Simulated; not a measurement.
## Bi$_{2}$TeSe$_{2}$: levels along high-symmetry lines

```xyz
5
Lattice="2.0915 1.2075 9.7123 -2.0915 1.2075 9.7123 0.0000 -2.4151 9.7123" Properties=species:S:1:pos:R:3 pbc="T T T"
Bi    0.0000    0.0000   11.5983
Bi    0.0000    0.0000   17.5387
Te    0.0000    0.0000    0.0000
Se    0.0000    0.0000    6.1654
Se    0.0000    0.0000   22.9716
```

Atom numbers follow the list: Bi1, Bi2, Te3, Se4, Se5.

The geometry is COD entry 9004849, unchecked; take it as a test cell.

Spin–orbit coupling is left out, though it moves levels of the heavy atoms by tenths of an eV or more.

Method: DFT, PBE, all-electron LAPW, scalar-relativistic.

Sampling and basis: a Γ-centred 6×6×6 k mesh, Fermi–Dirac smearing of 0.01 eV, basis error target 1 meV/atom, no spin polarisation.

Points in fractions of the reciprocal vectors of this cell: Γ (0, 0, 0), T (0.5, 0.5, 0.5), H2 (0.823, 0.177, 0.5), H0 (0.5, -0.177, 0.177), L (0.5, 0, 0), S0 (0.338, -0.338, 0), S2 (0.662, 0, 0.338), F (0.5, 0, 0.5). The path joins them by straight lines in the order Γ–T–H2–H0–L–Γ–S0–S2–F; legs that retrace an earlier one aren't tabulated. Energies are in eV from the top of the valence band.

Question: Is there a gap, and where are the band edges?

Answer: 0.49 eV, direct at Γ.

Question: List the levels between -14 and 8 eV at the symmetry points.

Answer: 
Γ: -13.32, -12.37, -9.88, -8.06, -2.06, -1.98, -1.90 (×2), -1.54 (×2), -0.95 (×2), 0.00, 0.49, 1.01 (×2), 2.28, 2.69 (×2), 5.42, 6.22 (×2), 6.30, 7.05, 7.77 (×2)
T: -13.60, -11.99, -10.27, -7.79, -2.65, -1.93 (×2), -1.33 (×2), -1.28, -1.21 (×2), -0.44, 0.97, 1.28 (×2), 1.99, 2.42 (×2), 5.29, 6.07 (×2), 6.70, 7.29
H2: -12.06, -12.04, -11.28, -10.94, -10.92, -4.97, -4.72 (×2), -3.57, -3.21, -2.53, -1.79, -0.91, -0.63, 1.67, 1.88, 2.58, 4.17, 4.82, 4.84, 6.03, 6.30, 6.88, 7.11, 7.60
H0: -12.06, -12.04, -11.28, -10.94, -10.92, -4.97, -4.72 (×2), -3.57, -3.21, -2.53, -1.79, -0.91, -0.63, 1.67, 1.88, 2.58, 4.17, 4.82, 4.84, 6.03, 6.30, 6.88, 7.11, 7.60
L: -12.34, -12.28, -11.87, -10.88, -9.96, -5.69, -3.74, -3.53, -3.26, -2.84, -2.64, -2.10, -1.00, -0.48, 0.92, 1.48, 2.74, 3.38, 3.59, 4.27, 4.74, 5.66
S0: -12.06, -12.04, -11.26, -10.94, -10.94, -4.98, -4.75, -4.70, -3.58, -2.92, -2.85, -1.63, -1.12, -0.58, 1.59, 2.24, 2.35, 4.43, 4.47, 4.92, 6.06, 6.50, 6.63, 7.14, 7.55
S2: -12.06, -12.04, -11.26, -10.94, -10.94, -4.98, -4.75, -4.70, -3.58, -2.92, -2.85, -1.63, -1.12, -0.58, 1.59, 2.24, 2.35, 4.43, 4.47, 4.92, 6.06, 6.50, 6.63, 7.14, 7.55
F: -12.39, -12.21, -11.85, -10.98, -9.89, -5.50, -4.05, -3.99, -3.61, -2.26, -1.85, -1.72, -1.51, -0.89, 1.34, 1.86, 2.07, 3.16, 3.37, 3.75, 5.68, 6.49, 7.38

Run time: the run behind this (5 atoms in its input) needed 82 s of wall time on 2 threads (processor not recorded). The program was a development build.
